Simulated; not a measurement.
## MoPt2: one input, then a changed one

The geometry is COD entry 1538693, unchecked; take it as a test cell.

First run: DFT, PBE, PAW with the program's default frozen-core files, scalar-relativistic.

Command: `dft run input.yaml --threads 1 --pin off --max-ram 4096MiB --backend cpu --events-out ev --progress --plain --runs-dir out` The run took 67 s on 1 thread of Intel(R) Xeon(R) 6975P-C (Granite Rapids) (shared host), peak memory 1.1 GiB.

```yaml
crystal:
  lattice:
    - [-1.374, 1.9575, 4.119]
    - [1.374, -1.9575, 4.119]
    - [1.374, 1.9575, -4.119]
  atoms:
    - { symbol: Mo, position: [0.0, 0.0, 0.0] }
    - { symbol: Pt, position: [0.353, 0.353, 0.0] }
    - { symbol: Pt, position: [0.647, 0.647, 0.0] }
kpoints:
  mp_grid: { grid: [18, 18, 18] }
  band_path:
    path:
      - [0.0, 0.0, 0.0]
      - [0.5, 0.5, -0.5]
      - [0.2778182554, 0.7221817446, -0.2778182554]
      - [-0.2778182554, 0.2778182554, 0.2778182554]
      - [0.0, 0.0, 0.0]
      - [0.3064624821, -0.3064624821, 0.3064624821]
      - [0.6935375179, 0.3064624821, -0.3064624821]
      - [0.5, 0.5, -0.5]
      - [0.0, 0.0, 0.0]
    npoints: 14
scf:
  occupations: { method: fermi_dirac, width: 0.05 }
hamiltonian:
  xc: pbe
  pseudopotentials: { kind: paw }
output:
  forces: true
  stress: true
  eigenvalues: true
  efg: { contact_densities: true }
  populations: true
  bader: true
  dos: { projected: true, de: 0.2, e_range: [-14, 8] }
  write_density: true
  write_potential: true
  elf: true
  volumetric_format: npy
```

Result: converged; pressure 21.7 GPa; largest force 5.151 eV/Å; no gap on the k mesh; 6 SCF iterations.

Spin–orbit coupling is left out, though it moves levels of the heavy atoms by tenths of an eV or more.

The input is then changed:

```diff
@@ -23,5 +23,5 @@
     npoints: 14
 scf:
-  occupations: { method: fermi_dirac, width: 0.05 }
+  occupations: { method: fermi_dirac, width: 0.2 }
 hamiltonian:
   xc: pbe
@@ -33,9 +33,3 @@
   efg: { contact_densities: true }
   populations: true
-  bader: true
-  dos: { projected: true, de: 0.2, e_range: [-14, 8] }
-  write_density: true
-  write_potential: true
-  elf: true
-  volumetric_format: npy
```

**Question.** Predict the outcome of the changed run.

**Answer.** It converged; energy at zero smearing +2.2 meV/atom from the first run; pressure 22.3 GPa; largest force 5.138 eV/Å; no gap on the k mesh; 6 SCF iterations.

The results part of its log:

```
SCF 1 converged in 6 iterations: F = -30002.595046 eV  dr2 = 8.56e-9
  greatest PAW one-centre occupation: 1.000 electrons in one spin orbital (limit 2), on the Pt atom at site 2 (counted from 0), in its partial waves of l = 0
NSCF: frozen V_eff on 113 k-points
SCF converged after 6 iterations
Free energy (F): -30002.595046 eV
Harris-Foulkes:  -30002.595046 eV  (|F-HF|=3.56e-9)
Internal energy: -30002.358437 eV  (E = F + TS)
E sigma→0 (E₀):  -30002.476742 eV
Entropy (-TS):   -0.236609 eV (-78.870 meV/atom)
Fermi energy:    23.813896 eV
--- Per-component energies (eV) ---
  E_band       = -285.079865
  E_kinetic    = 1724.496425
  E_local      = -3765.102710  (includes V_loc(G=0)·N_el)
  E_nonlocal   = 540.218364
  E_hartree    = 1388.750554
  E_xc         = -711.016703
  E_vxc        = -840.039920  (∫ρ·V_xc dr)
  E_paw        = -22109.576947  (= ΣΔE_a)
  E_vpaw       = -722.152900  (= ΣTr[D̂ρ^β])
  E_aug_tail   = 0.000417  (compensation charges beyond the density's cutoff)
  E_ewald      = -7070.127838
  E_smearing   = -0.236609  (= −TS)
  E_closure    = 0.000000  (closes the sum)
  Σ components = -30002.595046   (vs F -30002.595046, Δ=0.00e0)
--- Forces (eV/Å), atoms counted from 1 ---
  atom   1  Mo     0.00000000     0.00000000     0.00000000
  atom   2  Pt     0.00000000    -0.00000000    -5.13758451
  atom   3  Pt     0.00000000     0.00000000     5.13758451
  max |Σ_I F_I| component: 8.88e-16 eV/Å
--- Stress (GPa, compression-positive) ---
       13.160011      -0.000000       0.000000
       -0.000000      15.813320       0.000000
        0.000000       0.000000      37.942860
  P = ⅓ Tr σ = 22.3054 GPa (223.054 kbar)
--- PAW observables at the nuclei: V_zz in 10²¹ V/m², potentials from the cell's mean, atoms counted from 1 ---
  atom   1  Mo V_zz =    -3.738493   η = 0.6919   by run symmetry: allowed
            electrostatic potential = -6367.485955 V   contact ρ = 595267.040633 e/Å³
  atom   2  Pt V_zz =    +9.421879   η = 0.7351   by run symmetry: allowed
            electrostatic potential = -16128.327615 V   contact ρ = 12084629.513337 e/Å³
  atom   3  Pt V_zz =    +9.421879   η = 0.7351   by run symmetry: allowed
            electrostatic potential = -16128.327615 V   contact ρ = 12084629.513337 e/Å³
--- Band table (eV; the first three rows and the last of 865) ---
  k-point 0: bands = ["-75.2207", "-75.1748", "-37.6044", "-29.7990", "-29.4685", "-29.4242", "-29.2419", "-29.2315", "-29.2233", "-11.7482", "-11.6960", "-11.1813", "13.8851", "17.5969", "17.7607", "18.5875", "18.9935", "19.3879", "19.8475", "19.9988", "20.6491", "20.8586", "21.7867", "22.0647", "22.2425", "22.9970", "24.8416", "26.1541", "28.9527", "29.9916", "32.3656"]
  k-point 1: bands = ["-75.2201", "-75.1745", "-37.6014", "-29.7977", "-29.4667", "-29.4243", "-29.2508", "-29.2416", "-29.2209", "-11.7467", "-11.6922", "-11.2101", "14.0140", "17.6745", "17.8441", "18.5645", "18.9771", "19.2238", "19.8242", "19.9725", "20.4861", "21.1220", "21.3479", "22.0285", "22.7269", "23.0541", "24.8147", "26.1270", "29.1335", "30.0491", "32.2125"]
  k-point 2: bands = ["-75.2186", "-75.1738", "-37.5926", "-29.7937", "-29.4614", "-29.4248", "-29.2766", "-29.2650", "-29.2195", "-11.7421", "-11.6817", "-11.2921", "14.3842", "17.8780", "18.0805", "18.4283", "18.9135", "18.9396", "19.7241", "19.8962", "20.3767", "20.9597", "21.4797", "21.9740", "23.1790", "23.2094", "24.7890", "26.0113", "29.6131", "30.2586", "31.8725"]
  k-point 864: bands = ["-75.2112", "-75.1843", "-37.6060", "-29.7260", "-29.5281", "-29.3641", "-29.2952", "-29.2817", "-29.1915", "-11.7456", "-11.7054", "-11.1804", "16.0076", "16.4272", "16.6807", "17.1977", "18.0673", "19.5358", "20.2581", "20.6024", "20.8315", "21.0856", "22.0426", "22.5524", "23.0982", "24.9779", "25.0034", "25.5020", "25.9453", "26.4608", "33.6394"]
--- Löwdin populations: 3 sites ---
  site symbol       q [e]
     0     Mo     14.0833
     1     Pt     17.7518
     2     Pt     17.7518
  spilling = 0.008261 (of n_electrons = 50.000000)
```
